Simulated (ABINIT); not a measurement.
# CuO (P1) in ABINIT: convergence with k mesh

Aim: find how far k mesh must go before the results for CuO settle, at BLYP. This setting moves, with any that are tied to it; all else stays.

All numbers are computed with ABINIT 10.8.3 (patched build); they aren't measurements. Logs are shortened: lines on timing, memory, paths and dates and some standing lists are left out, and cuts for length are marked. The log counts tension as positive stress, the text compression.

## 1. The cell of the first run

The typed cell holds 4 atoms: a = 2.993 Å, b = 2.993 Å, c = 5.184 Å, α = 73.22°, β = 73.22°, γ = 60.00°.

The cell comes from a database or a generator and needn't be the stable form of this composition.

The cell isn't the ideal one: atoms moved 0.2 Å in one direction.

## 2. With k mesh 1 × 1 × 1

Contents of run.abi:

```
# Pseudopotentials
pp_dirpath "./"
pseudos "Cu.upf, O.upf"

# Structure
acell 2.9932678576 2.9932678576 5.18449201 Angstrom
rprim
     0.0000000000    -0.7071067812    -0.7071067812
    -0.7071067812     0.0000000000    -0.7071067812
     0.4082482905     0.4082482905    -0.8164965809
ntypat 2
znucl 29 8
natom 4
typat 1 1 2 2
xred
     0.5053520000     0.4767290000     0.4906780000
     0.0255380000     0.9673820000     0.9850540000
     0.7468690000     0.7720510000     0.7607630000
     0.2676860000     0.2706830000     0.2606420000
chkprim 0
chksymtnons 0
tolsym 1.0e-6

# Plane-wave basis
ecut 52.0

# k points
kptopt 1
ngkpt 1 1 1
nshiftk 1
shiftk 0.0 0.0 0.0

# Exchange and correlation
ixc -106131

# Bands and occupations
nband 30
occopt 4
tsmear 0.05 eV

# SCF cycle
nstep 100
tolvrs 1.0e-10

# Output
iomode 3
prtwf 0
prtden 0
prteig 0
prtebands 0
enunit 1
prtvol 2
```

Potentials or basis: PseudoDojo NC SR PBE v0.5 stringent.

Command:

```bash
abinit run.abi > log 2>&1
```

run.abo:

```text
.Version 10.8.3 of ABINIT
 Symmetries : space group P1 (#  1); Bravais aP (primitive triclinic)
================================================================================
 Values of the parameters that define the memory need of the present run
     intxc =       0    ionmov =       0      iscf =       7    lmnmax =       6
     lnmax =       6     mgfft =      64  mpssoang =       3    mqgrid =    3001
     natom =       4  nloc_mem =       1    nspden =       1   nspinor =       1
    nsppol =       1      nsym =       1    n1xccc =    2501    ntypat =       2
    occopt =       4   xclevel =       2
       mpw =        2277          nfft =      102400          nkpt =           1
================================================================================
================================================================================

--------------------------------------------------------------------------------
------------- Echo of variables that govern the present computation ------------
--------------------------------------------------------------------------------
 -outvars: echo values of preprocessed input variables --------
            acell      5.6564564723E+00  5.6564564723E+00  9.7972700009E+00 Bohr
              amu      6.35460000E+01  1.59994000E+01
          chkprim           0
      chksymtnons           0
             ecut      5.20000000E+01 Hartree
           enunit           1
              ixc     -106131
         kptrlatt        1    0    0      0    1    0      0    0    1
          kptrlen      5.65645647E+00
            natom           4
            nband          30
            ngfft          40      40      64
             nkpt           1
            nstep         100
             nsym           1
           ntypat           2
           occopt           4
           prtden           0
        prtebands           0
           prteig           0
           prtvol           2
            prtwf           0
            rprim      0.0000000000E+00 -7.0710678120E-01 -7.0710678120E-01
                      -7.0710678120E-01  0.0000000000E+00 -7.0710678120E-01
                       4.0824829050E-01  4.0824829050E-01 -8.1649658090E-01
          spgroup           1
           tolsym      1.00000000E-06
           tolvrs      1.00000000E-10
           tsmear      1.83746611E-03 Hartree
            typat      1  1  2  2
           xangst      2.9523895508E-02 -3.1058401374E-02 -4.1557322167E+00
                       3.7403848455E-02  2.0308731851E+00 -6.2714265436E+00
                      -2.3891729177E-02  2.9407484745E-02 -6.4352863857E+00
                      -2.1252378925E-02 -1.4909048605E-02 -2.2428191537E+00
            xcart      5.5792076680E-02 -5.8691872505E-02 -7.8531957422E+00
                       7.0683029636E-02  3.8377941164E+00 -1.1851278586E+01
                      -4.5148824819E-02  5.5572092219E-02 -1.2160928811E+01
                      -4.0161175692E-02 -2.8174018661E-02 -4.2383139504E+00
             xred      5.0535200000E-01  4.7672900000E-01  4.9067800000E-01
                       2.5538000000E-02  9.6738200000E-01  9.8505400000E-01
[... 143 lines left out ...]

 cartesian coordinates (angstrom) at end:
    1      0.02952389550775    -0.03105840137388    -4.15573221671135
    2      0.03740384845542     2.03087318514906    -6.27142654360689
    3     -0.02389172917683     0.02940748474460    -6.43528638574637
    4     -0.02125237892501    -0.01490904860484    -2.24281915367635

 cartesian forces (hartree/bohr) at end:
    1     -0.00598319626696     0.00717031378802    -0.04114616480076
    2     -0.00122857716302     0.01874854712938    -0.04214991121647
    3      0.00192158525762    -0.00895295590819     0.04370913775552
    4      0.00529018817236    -0.01696590500922     0.03958693826171
 frms,max,avg= 2.5474075E-02 4.3709138E-02   7.549E-06  1.010E-05 -6.886E-06 h/b

 cartesian forces (eV/Angstrom) at end:
    1     -0.30766832237214     0.36871235968429    -2.11582086421178
    2     -0.06317597781973     0.96408905622401    -2.16743558016418
    3      0.09881188684602    -0.46037950313557     2.24761423252073
    4      0.27203241334584    -0.87242191277273     2.03564221185523
 frms,max,avg= 1.3099296E+00 2.2476142E+00   3.882E-04  5.193E-04 -3.541E-04 e/A
 length scales=  5.656456472347  5.656456472347  9.797270000857 bohr
              =  2.993267857600  2.993267857600  5.184492010000 angstroms
 Fermi (or HOMO) energy (eV) =   9.30758   Average Vxc (eV)= -12.06745
 Eigenvalues (   eV  ) for nkpt=   1  k points:
 kpt#   1, nband= 30, wtk=  1.00000, kpt=  0.0000  0.0000  0.0000 (reduced coord)
-104.22273 -104.20969  -61.69605  -61.65592  -61.59978  -61.58829  -61.37119  -61.35420
 -10.56379   -9.15989    1.11154    3.42496    3.70799    5.02528    5.12252    5.27435
   5.56325    5.83415    6.16318    6.21273    6.78386    7.21325    7.31627    7.56399
   9.29608    9.31012   10.00055   14.53624   18.14188   22.07768
 Total charge density [el/Bohr^3]
)     Maximum=    4.9218E+00  at reduced coord.    0.1000    0.9000    0.0156
)Next maximum=    4.9148E+00  at reduced coord.    0.0750    0.0250    0.9531
)     Minimum=    4.0507E-03  at reduced coord.    0.9000    0.9000    0.3281
)Next minimum=    4.0552E-03  at reduced coord.    0.9000    0.8750    0.3438
   Integrated=    5.0000E+01

--- !EnergyTerms
iteration_state     : {dtset: 1, }
comment             : Components of total free energy in Hartree
kinetic             :  2.08899196654995E+02
hartree             :  1.35264756150200E+02
xc                  : -5.66402278156819E+01
Ewald energy        : -2.57994195875544E+02
psp_core            :  1.04193872143542E+01
local_psp           : -3.80273245974499E+02
non_local_psp       : -7.89008074149909E+01
internal            : -4.19225137061167E+02
'-kT*entropy'       : -9.47260474832582E-04
total_energy        : -4.19226084321642E+02
total_energy_eV     : -1.14077229048664E+04
band_energy         : -3.76168132113756E+01
...

 Cartesian components of stress tensor (hartree/bohr^3)
  sigma(1 1)= -9.38388083E-04  sigma(3 2)=  3.37395261E-04
  sigma(2 2)= -4.81389340E-04  sigma(3 1)=  5.06931742E-04
  sigma(3 3)= -7.30807904E-04  sigma(2 1)= -4.59769714E-04

-Cartesian components of stress tensor (GPa)         [Pressure=  2.1091E+01 GPa]
- sigma(1 1)= -2.76083306E+01  sigma(3 2)=  9.92651128E+00
- sigma(2 2)= -1.41629634E+01  sigma(3 1)=  1.49144468E+01
- sigma(3 3)= -2.15011109E+01  sigma(2 1)= -1.35268920E+01

== END DATASET(S) ==============================================================
================================================================================

 -outvars: echo values of variables after computation  --------
            acell      5.6564564723E+00  5.6564564723E+00  9.7972700009E+00 Bohr
           etotal     -4.1922608432E+02
            fcart     -5.9831962670E-03  7.1703137880E-03 -4.1146164801E-02
                      -1.2285771630E-03  1.8748547129E-02 -4.2149911216E-02
                       1.9215852576E-03 -8.9529559082E-03  4.3709137756E-02
                       5.2901881724E-03 -1.6965905009E-02  3.9586938262E-02
            rprim      0.0000000000E+00 -7.0710678120E-01 -7.0710678120E-01
                      -7.0710678120E-01  0.0000000000E+00 -7.0710678120E-01
                       4.0824829050E-01  4.0824829050E-01 -8.1649658090E-01
           strten     -9.3838808266E-04 -4.8138934032E-04 -7.3080790408E-04
                       3.3739526083E-04  5.0693174233E-04 -4.5976971418E-04
           xangst      2.9523895508E-02 -3.1058401374E-02 -4.1557322167E+00
                       3.7403848455E-02  2.0308731851E+00 -6.2714265436E+00
                      -2.3891729177E-02  2.9407484745E-02 -6.4352863857E+00
                      -2.1252378925E-02 -1.4909048605E-02 -2.2428191537E+00
             xred      5.0535200000E-01  4.7672900000E-01  4.9067800000E-01
                       2.5538000000E-02  9.6738200000E-01  9.8505400000E-01
                       7.4686900000E-01  7.7205100000E-01  7.6076300000E-01
                       2.6768600000E-01  2.7068300000E-01  2.6064200000E-01
 Calculation completed.
```

It took 6.9 s on 1 thread of Arm Neoverse V2, shared host; peak memory 0.08 GiB.

What came out:

* Free energy: -11407.7229 eV
* Pressure: 21.1 GPa
* Largest force: 2.373 eV/Å
* Valence electrons inside the program's atomic spheres: Cu 17.29; O 6.33, 6.32

## 3. With k mesh 2 × 2 × 1

run.abi, as its differences from that of step 2:

```diff
@@ -28,3 +28,3 @@
 kptopt 1
-ngkpt 1 1 1
+ngkpt 2 2 1
 nshiftk 1
```

Potentials or basis: PseudoDojo NC SR PBE v0.5 stringent.

Command:

```bash
mpirun --bind-to none -np 4 abinit run.abi > log 2>&1
```

Wall time 6.4 s (4 MPI ranks of Arm Neoverse V2, shared host); peak memory 0.32 GiB.

Results (log left out):

```
Free energy                                           : -11413.5563 eV
Pressure                                              : 13.0 GPa
Largest force                                         : 2.015 eV/Å
Band gap on the k mesh                                : none (metal or under the smearing width)
Valence electrons inside the program's atomic spheres : Cu 17.28; O 6.20, 6.19
```

## 4. With k mesh 3 × 3 × 2

run.abi, as its differences from that of step 3:

```diff
@@ -28,3 +28,3 @@
 kptopt 1
-ngkpt 2 2 1
+ngkpt 3 3 2
 nshiftk 1
```

Command:

```bash
mpirun --bind-to none -np 4 abinit run.abi > log 2>&1
```

It took 25 s on 4 MPI ranks of Arm Neoverse V2, shared host; peak memory 0.32 GiB.

The run converged. Its results:

- Free energy: -11413.9399 eV
- Pressure: 14.2 GPa
- Largest force: 1.280 eV/Å
- Band gap on the k mesh: none (metal or under the smearing width)
- Valence electrons inside the program's atomic spheres: Cu 17.27; O 6.18, 6.17

## 5. With k mesh 4 × 4 × 2

run.abi, as its differences from that of step 4:

```diff
@@ -28,3 +28,3 @@
 kptopt 1
-ngkpt 3 3 2
+ngkpt 4 4 2
 nshiftk 1
```

Command:

```bash
mpirun --bind-to none -np 4 abinit run.abi > log 2>&1
```

Wall time 34 s (4 MPI ranks of Arm Neoverse V2, shared host); peak memory 0.36 GiB.

It converged, with:

```
Free energy                                           : -11414.1198 eV
Pressure                                              : 13.3 GPa
Largest force                                         : 1.345 eV/Å
Band gap on the k mesh                                : none (metal or under the smearing width)
Valence electrons inside the program's atomic spheres : Cu 17.28; O 6.17, 6.16
```

## 6. With k mesh 4 × 4 × 3

run.abi, as its differences from that of step 5:

```diff
@@ -28,3 +28,3 @@
 kptopt 1
-ngkpt 4 4 2
+ngkpt 4 4 3
 nshiftk 1
```

Potentials or basis: PseudoDojo NC SR PBE v0.5 stringent.

Command:

```bash
mpirun --bind-to none -np 4 abinit run.abi > log 2>&1
```

Run time: 51 s. Hardware: 4 MPI ranks of Arm Neoverse V2, shared host; peak memory 0.36 GiB.

It converged, with:

* Free energy: -11414.1458 eV
* Pressure: 13.2 GPa
* Largest force: 1.367 eV/Å
* Band gap on the k mesh: none (metal or under the smearing width)
* Valence electrons inside the program's atomic spheres: Cu 17.28; O 6.17, 6.16

## 7. With k mesh 5 × 5 × 3

run.abi, as its differences from that of step 6:

```diff
@@ -28,3 +28,3 @@
 kptopt 1
-ngkpt 4 4 3
+ngkpt 5 5 3
 nshiftk 1
```

Command:

```bash
mpirun --bind-to none -np 4 abinit run.abi > log 2>&1
```

Wall time 76 s (4 MPI ranks of Arm Neoverse V2, shared host); peak memory 0.4 GiB.

The run converged. Its results:

```yaml
Free_energy: -11414.0929 eV
Pressure: 13.6 GPa
Largest_force: 1.287 eV/Å
Band_gap_on_the_k_mesh: none (metal or under the smearing width)
Valence_electrons_inside_the_program's_atomic_spheres: Cu 17.28; O 6.17, 6.16
```

## 8. With k mesh 6 × 6 × 4

run.abi, as its differences from that of step 7:

```diff
@@ -28,3 +28,3 @@
 kptopt 1
-ngkpt 5 5 3
+ngkpt 6 6 4
 nshiftk 1
```

Command:

```bash
mpirun --bind-to none -np 4 abinit run.abi > log 2>&1
```

It took 2.3 min on 4 MPI ranks of Arm Neoverse V2, shared host; peak memory 0.48 GiB.

Results (log left out):

- Free energy: -11414.0301 eV
- Pressure: 13.8 GPa
- Largest force: 1.222 eV/Å
- Band gap on the k mesh: none (metal or under the smearing width)
- Valence electrons inside the program's atomic spheres: Cu 17.28, 17.27; O 6.17, 6.16

## 9. With k mesh 8 × 8 × 4

run.abi, as its differences from that of step 8:

```diff
@@ -28,3 +28,3 @@
 kptopt 1
-ngkpt 6 6 4
+ngkpt 8 8 4
 nshiftk 1
@@ -51,2 +51 @@
 enunit 1
-prtvol 2
```

Potentials or basis: PseudoDojo NC SR PBE v0.5 stringent.

Command:

```bash
mpirun --bind-to none -np 4 abinit run.abi > log 2>&1
```

Wall time 3.6 min (4 MPI ranks of Arm Neoverse V2, shared host); peak memory 0.6 GiB.

It converged, with:

```yaml
Free_energy: -11414.0677 eV
Pressure: 13.5 GPa
Largest_force: 1.374 eV/Å
Band_gap_on_the_k_mesh: none (metal or under the smearing width)
Valence_electrons_inside_the_program's_atomic_spheres: Cu 17.27; O 6.17, 6.16
```

## 10. Summary

| k mesh | energy less the tightest run (meV/atom) | pressure (GPa) | largest force (eV/Å) | SCF cycles | CPU time (s) |
| --- | --- | --- | --- | --- | --- |
| 1 × 1 × 1 | 1586.20 | 21.09 | 2.373 | 26 | 6.9 |
| 2 × 2 × 1 | 127.85 | 12.97 | 2.015 | 20 | 25 |
| 3 × 3 × 2 | 31.94 | 14.15 | 1.280 | 21 | 100 |
| 4 × 4 × 2 | -13.03 | 13.34 | 1.345 | 22 | 140 |
| 4 × 4 × 3 | -19.53 | 13.19 | 1.367 | 19 | 200 |
| 5 × 5 × 3 | -6.31 | 13.55 | 1.287 | 20 | 300 |
| 6 × 6 × 4 | 9.39 | 13.84 | 1.222 | 20 | 550 |
| 8 × 8 × 4 | 0.00 | 13.50 | 1.374 | 18 | 870 |

Not settled before the last step: the energy (to 1 meV/atom), the pressure (to 0.1 GPa), the largest force (to 0.005 eV/Å). Meshes of other sizes hit other points, so gaps and Fermi surfaces needn't settle smoothly. The tightest run that finished is the yardstick and may itself not be fully converged.

Caveats: the potentials were made for another functional, which shifts forces and pressure; the run has no spin polarisation; semilocal functionals often make such compounds metallic where correlation or magnetic order opens a gap, which also shifts bond lengths.
